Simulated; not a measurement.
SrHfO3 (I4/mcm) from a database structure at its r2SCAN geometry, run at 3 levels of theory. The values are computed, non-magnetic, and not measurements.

The PBE+SOC input:
```yaml
crystal:
  lattice:
    - [-2.8712824405, 2.8712824405, 4.1470974332]
    - [2.8712824405, -2.8712824405, 4.1470974332]
    - [2.8712824405, 2.8712824405, -4.1470974332]
  atoms:
    - { symbol: Sr, position: [0.25, 0.75, 0.5] }
    - { symbol: Sr, position: [0.75, 0.25, 0.5] }
    - { symbol: Hf, position: [0.5, 0.5, 0.0] }
    - { symbol: Hf, position: [0.0, 0.0, 0.0] }
    - { symbol: O, position: [0.6958516682, 0.1958516682, 0.8917033364] }
    - { symbol: O, position: [0.1958516682, 0.3041483318, 0.5] }
    - { symbol: O, position: [0.8041483318, 0.6958516682, 0.5] }
    - { symbol: O, position: [0.3041483318, 0.8041483318, 0.1082966636] }
    - { symbol: O, position: [0.75, 0.75, 0.0] }
    - { symbol: O, position: [0.25, 0.25, 0.0] }
kpoints:
  mp_grid: { grid: [6, 6, 6] }
  band_path:
    path:
      - [0.0, 0.0, 0.0]
      - [0.0, 0.0, 0.5]
      - [0.25, 0.25, 0.25]
      - [0.0, 0.5, 0.0]
      - [0.5, 0.5, -0.5]
      - [0.3698404306, 0.6301595694, -0.3698404306]
      - [-0.3698404306, 0.3698404306, 0.3698404306]
      - [-0.2396808612, 0.2396808612, 0.5]
      - [0.5, 0.5, -0.2396808612]
      - [0.0, 0.0, 0.364583]
    npoints: 1
hamiltonian:
  xc: pbe
scf:
  occupations: { method: fixed }
  n_extra_bands: 12
magnetization:
  noncollinear: true
  spin_orbit: true
output:
  forces: true
  stress: true
  eigenvalues: true
```

Main results, then, where recorded, the levels near the gap in eV from the Fermi energy (columns number the bands from 0), one row a point of the path (Γ, X, P, N, M, S, S₀, R, G, Γ–X (0.73)):
```
Crystal: 10 atoms, lattice volume = 136.759 Å³
Symmetry: 16 space group operations + 16 with time reversal
Magnetic group: BNS 140.542 (UNI 1202)
```
```
Basis set: ecut = 420 eV, 2709 PW (Γ)
Bands: 120, of which v1, the nominal top of the filled ones, is band 108 counted from 1 (107 counted from 0)
k-points: 30 of 216
Free energy (F): -41992.639691 eV
Fermi energy:    10.986275 eV
--- Forces (eV/Å), atoms counted from 1 ---
  atom   1  Sr      0.00000      0.00000      0.00000
  atom   2  Sr      0.00000      0.00000      0.00000
  atom   3  Hf      0.00000      0.00000      0.00000
  atom   4  Hf      0.00000      0.00000      0.00000
  atom   5  O     -0.05740    -0.05740      0.00000
  atom   6  O       0.05740    -0.05740      0.00000
  atom   7  O     -0.05740      0.05740      0.00000
  atom   8  O       0.05740      0.05740      0.00000
  atom   9  O       0.00000      0.00000      0.00000
  atom  10  O       0.00000      0.00000      0.00000
--- Stress (GPa, compression-positive) ---
        3.771557       0.000000       0.000000
        0.000000       3.771557       0.000000
        0.000000       0.000000       3.663791
  P = ⅓ Tr σ = 3.7356 GPa (37.356 kbar)
```

PBE+SOC gives a direct gap of 4.04 eV at Γ.

**Question.** Another run on the same cell gave
```
Basis set: ecut = 420 eV, 2709 PW (Γ)
Bands: 60, of which v1, the nominal top of the filled ones, is band 54 counted from 1 (53 counted from 0)
k-points: 13 of 64
hybrid outer 1: dexx = +5.426e-2 eV, tail = 2.14e-3 eV
hybrid outer 2: dexx = +4.738e-6 eV, tail = 3.17e-7 eV, Δε = 9.12e-3 eV, ΔF = 5.08e-4 eV/Å
hybrid outer 3: dexx = +5.359e-9 eV, tail = 3.71e-9 eV, Δε = 1.31e-4 eV, ΔF = 3.11e-5 eV/Å
Free energy (F): -41959.303510 eV
Fermi energy:    9.872687 eV
--- Forces (eV/Å), atoms counted from 1 ---
  atom   1  Sr      0.00000      0.00000      0.00000
  atom   2  Sr      0.00000      0.00000      0.00000
  atom   3  Hf      0.00000      0.00000      0.00000
  atom   4  Hf      0.00000      0.00000      0.00000
  atom   5  O     -0.00438    -0.00438      0.00000
  atom   6  O       0.00438    -0.00438      0.00000
  atom   7  O     -0.00438      0.00438      0.00000
  atom   8  O       0.00438      0.00438      0.00000
  atom   9  O       0.00000      0.00000      0.00000
  atom  10  O       0.00000      0.00000      0.00000
--- Stress (GPa, compression-positive) ---
        0.180518       0.000000       0.000000
        0.000000       0.180518       0.000000
        0.000000       0.000000      -0.159406
  P = ⅓ Tr σ = 0.0672 GPa (0.672 kbar)
```
```tsv
band_49	band_50	band_51	band_52	band_53	band_54	band_55	band_56
-0.154	-0.076	-0.076	-0.064	-0.064	5.723	5.723	6.118
-1.048	-0.853	-0.405	-0.332	0.000	6.141	7.877	7.922
-1.188	-0.651	-0.651	-0.436	-0.436	7.282	7.282	7.999
-0.783	-0.528	-0.528	-0.298	-0.298	7.509	7.509	7.636
-1.146	-0.980	-0.182	-0.160	-0.160	6.530	7.723	7.723
-0.900	-0.879	-0.751	-0.396	-0.146	7.089	7.525	7.558
-0.900	-0.879	-0.751	-0.396	-0.146	7.089	7.525	7.558
-0.889	-0.728	-0.590	-0.382	-0.348	7.044	7.495	7.718
-0.889	-0.728	-0.590	-0.382	-0.348	7.044	7.495	7.718
-0.951	-0.693	-0.378	-0.332	0.000	6.058	7.537	7.681
```
Which level of theory and mesh gave it?

**Answer.** It is HSE06, judged by the exchange loop and the size of the gap (a near hybrid could fit too), on 4×4×4; the blocks that differ from the first input, but for the band path:
```yaml
kpoints:
  mp_grid: { grid: [4, 4, 4] }
hamiltonian:
  xc: hse06
scf:
  occupations: { method: fixed }
  n_extra_bands: 6
```
(magnetization left out)
The HSE06 gap is indirect, 5.72 eV (Γ–X (0.73 of the way from Γ) to Γ), below the direct gap of 5.79 eV at Γ. The mean stress, +0.1 GPa, is small, and the program warns that its thresholds are loose for a hybrid's stress.

PBE0. Against the first input these blocks differ (the band path and keys that only write files left aside):
```yaml
kpoints:
  mp_grid: { grid: [4, 4, 4] }
hamiltonian:
  xc: pbe0
scf:
  occupations: { method: fixed }
  n_extra_bands: 6
```
(magnetization left out)

```
Basis set: ecut = 420 eV, 2709 PW (Γ)
Bands: 60, of which v1, the nominal top of the filled ones, is band 54 counted from 1 (53 counted from 0)
k-points: 13 of 64
hybrid outer 1: dexx = +6.951e-2 eV, tail = 2.31e-3 eV
hybrid outer 2: dexx = +5.567e-6 eV, tail = 5.70e-7 eV, Δε = 1.16e-2 eV, ΔF = 1.07e-3 eV/Å
hybrid outer 3: dexx = +6.381e-9 eV, tail = 4.03e-9 eV, Δε = 1.26e-4 eV, ΔF = 9.24e-6 eV/Å
Free energy (F): -41954.873880 eV
Fermi energy:    9.474370 eV
--- Forces (eV/Å), atoms counted from 1 ---
  atom   1  Sr      0.00000      0.00000      0.00000
  atom   2  Sr      0.00000      0.00000      0.00000
  atom   3  Hf      0.00000      0.00000      0.00000
  atom   4  Hf      0.00000      0.00000      0.00000
  atom   5  O     -0.00634    -0.00634      0.00000
  atom   6  O       0.00634    -0.00634      0.00000
  atom   7  O     -0.00634      0.00634      0.00000
  atom   8  O       0.00634      0.00634      0.00000
  atom   9  O       0.00000      0.00000      0.00000
  atom  10  O       0.00000      0.00000      0.00000
--- Stress (GPa, compression-positive) ---
        0.164611       0.000000       0.000000
        0.000000       0.164611       0.000000
        0.000000       0.000000      -0.148811
  P = ⅓ Tr σ = 0.0601 GPa (0.601 kbar)
```
```tsv
band_49	band_50	band_51	band_52	band_53	band_54	band_55	band_56
-0.141	-0.062	-0.062	-0.060	-0.060	6.486	6.486	6.883
-1.052	-0.848	-0.395	-0.321	0.000	6.907	8.659	8.705
-1.189	-0.644	-0.644	-0.437	-0.437	8.062	8.062	8.784
-0.784	-0.525	-0.525	-0.295	-0.295	8.284	8.284	8.413
-1.149	-0.976	-0.184	-0.148	-0.148	7.298	8.507	8.507
-0.899	-0.876	-0.752	-0.389	-0.145	7.863	8.305	8.337
-0.899	-0.876	-0.752	-0.389	-0.145	7.863	8.305	8.337
-0.890	-0.722	-0.584	-0.383	-0.348	7.820	8.275	8.495
-0.890	-0.722	-0.584	-0.383	-0.348	7.820	8.275	8.495
-0.954	-0.693	-0.368	-0.321	0.001	6.823	8.317	8.463
```

The PBE0 gap is indirect, 6.48 eV (Γ–X (0.73 of the way from Γ) to Γ), below the direct gap of 6.55 eV at Γ. The mean stress, +0.1 GPa, is small, and the program warns that its thresholds are loose for a hybrid's stress.

The hybrids run on coarser meshes, which limits their stresses and small splittings of levels.

Totals of different functionals, or with and without spin-orbit coupling, can't be compared.

Only the levels marked +SOC include spin-orbit coupling.

The meshes of the hybrids are coarse, so their gaps aren't converged to the digits shown.

Run times: 6 timed runs behind this (inputs of 10 atoms) took 19 s to 6.6 min of wall time each (median 95 s), on 4 threads of Intel Xeon at 2.5 GHz (Skylake/Cascade Lake). Among them: PBE band structure, 19 s; PBE relaxation, 72 s; r2SCAN relaxation, 1.9 min; PBE0 single point, 5.9 min; HSE06 single point, 6.6 min. Launch command: `dft run input.yaml --threads 4 --pin off --max-ram 6451MiB --backend cpu --events-out ev --progress --plain --runs-dir out`. Each time covers all that its run computed. The hosts were shared, so the times are rough. The program was a development build.
